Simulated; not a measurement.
**Na₂Te: how the free axis answers a strain**

Na₂Te, Fm-3m, a = 7.279 Å. The structure is a COD entry; whether it is the stable form wasn't checked. The program: r2SCAN, PAW, 500 eV, Γ-centred 6×6×4 mesh on 6 atoms, Gaussian smearing 0.02 eV; no spin polarisation. Series: biaxial strain in the a-b plane, c and atoms relaxed; x is the strain in per cent. The axes a, b, c are those of the computed cell (5.147, 5.147, 7.279 Å), along [1 1 0], [-1 1 0], [0 0 1] of the cell named above. y is the change of c in per cent of 7.279 Å.

| x (%) | y (%) |
| --- | --- |
| -4.5 | ? |
| -3.0 | 2.30 |
| -1.5 | 1.13 |
| 0.0 | 0.00 |
| 1.5 | -1.07 |
| 3.0 | -2.08 |
| 4.5 | -3.02 |

Problem. Fit y = c1 x + c2 x² to the other rows, say what c1 measures, and predict the missing y.

Solution. Least squares on the rows shown. y = −0.7298 x + 0.01281 x². With no stress along c, c1 = −2C12/C11 = -0.730. At x = -4.5 the fit asked for gives 3.54 %. The run gave 3.51 %, so the fit is 0.03 % too high, a small miss on the scale of the series.

Time and hardware: 14 of the runs behind this (inputs of 6 atoms) needed 26 s to 2 min of wall time each (median 90 s), on one thread of Arm Neoverse V1. The hosts were shared with other jobs. The program was a development build.
